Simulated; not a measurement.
Crystal: MgBr2.

```
Br Mg
1.0
     3.81000    0.00000    0.00000
    -1.90500    3.29956    0.00000
     0.00000    0.00000    6.26000
Br Mg
2 1
Direct
  0.66667 0.33333 0.75000
  0.33333 0.66667 0.25000
  0.00000 0.00000 0.00000
```

Base run:

- Program: an electronic-structure code
- Functional: HSE06
- Potentials or basis: built-in PAW
- Cutoff: 420 eV (not typed: the program's choice for these potentials)
- k mesh: 6 × 6 × 4
- Occupations: fermi-dirac, width 0.05 eV
- Spin: no spin polarisation

Its results: band gap on the k mesh 5.48 eV, direct; pressure -0.2 GPa; largest force 0.495 eV/Å.

**Question.** The run is repeated on the same cell with these changes: functional from HSE06 to PBE0. What comes out?

**Answer.** Band gap on the k mesh 6.18 eV, direct; pressure -0.2 GPa; largest force 0.489 eV/Å.

Caveats: the cell's inner coordinates are idealised or old, which leaves forces on the atoms; this functional lacks dispersion, which binds the layers, so the pressure and a relaxed spacing across them are unreliable; the PAW data sets come from PBE, with cores solved anew for the run's functional, which leaves a small shift of forces and pressure; the thresholds are loose for stress.

Wall-clock times with 3 atoms in the input: PBE0 band structure, 32 s; HSE06 band structure, 1.7 min. They ran on one NVIDIA H100 GPU, with 2 threads of AMD EPYC 7R13 (Zen 3). This isn't a like-for-like benchmark. The hosts were shared with other jobs. The program was a development build.
